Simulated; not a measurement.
## Rb2NiO2, several self-consistent solutions

```
CELL_PARAMETERS angstrom
-4.16600 4.16600 13.14600
2.08300 -2.08300 6.57300
2.08300 2.08300 -6.57300
ATOMIC_POSITIONS crystal
Rb 0.17255 0.34510 0.00000
Rb 0.32745 0.65490 0.00000
Ni 0.00000 0.00000 0.00000
O 0.06365 0.12730 0.00000
O 0.43635 0.87270 0.00000
Rb 0.67255 0.34510 0.00000
Rb 0.82745 0.65490 0.00000
Ni 0.50000 0.00000 0.00000
O 0.56365 0.12730 0.00000
O 0.93635 0.87270 0.00000
```

All energies were calculated with an electronic-structure code (r2SCAN with U_eff = 2.5 eV on Ni d (all-electron-ortho-atomic projectors); 500 eV; 4×8×8 Γ-centred mesh; fermi-dirac occupations of width 0.050 eV). The atoms are fixed and numbered as listed; spin is collinear, without spin-orbit coupling.

The cycle has several fixed points for this cell. Moments (μB):

```csv
state,Ni3,Ni8,other atoms together,size of the net moment a cell
A,1.34,1.34,1.04,4.00
B,0.00,0.00,0.00,0.00
C,1.34,-1.34,0.00,0.00
```

Site moments are taken in small spheres that don't touch (radius about 0.4 of the atom's shortest bond), so those of the magnetic atoms read low, and they needn't add up to the net moment. State B was run without spin polarisation.

**Question.** What is the order in energy at zero smearing?

**Answer.** State C (antiparallel, compensated) comes first by a margin too small to trust; A (parallel moments) lies 0.7 meV above it, B (without moments) lies 326 meV above it, all counted an atom of the cell. The two lowest differ by only 3.6 meV for each atom with a column above, which mesh or functional could overturn.

**Question.** Which states have a gap on the mesh, and what pressure does each exert on this cell?

**Answer.** A: gap 2.58 eV, 0.8 GPa; B: no gap, 0.1 GPa; C: gap 2.83 eV, 0.7 GPa (positive in compression).

**Question.** How much does the cell gain by forming moments?

**Answer.** 326 meV an atom of the cell, or 1629 meV for each Ni atom, against state B, which has none. A run without spin would miss this and give wrong energies and forces. That state isn't the paramagnet, which keeps its moments, so this is no ordering energy, and a U raises it further by its penalty on part-filled orbitals.

The cell is that of a Crystallography Open Database entry, unchanged but doubled along one cell vector so that moments can oppose.

Caveats: only orders that fit this cell and collinear spins were tried, so the true order may need a larger cell or canted moments; atoms and cell are not relaxed, and each state would relax in its own way; the U is a value in common use, not computed for this crystal; the k mesh is coarse, so differences of a few meV are uncertain where a state is a metal; one start a pattern, so a lower state of the same pattern may exist; the atoms stand off equilibrium, with forces up to 0.8 eV/Å.
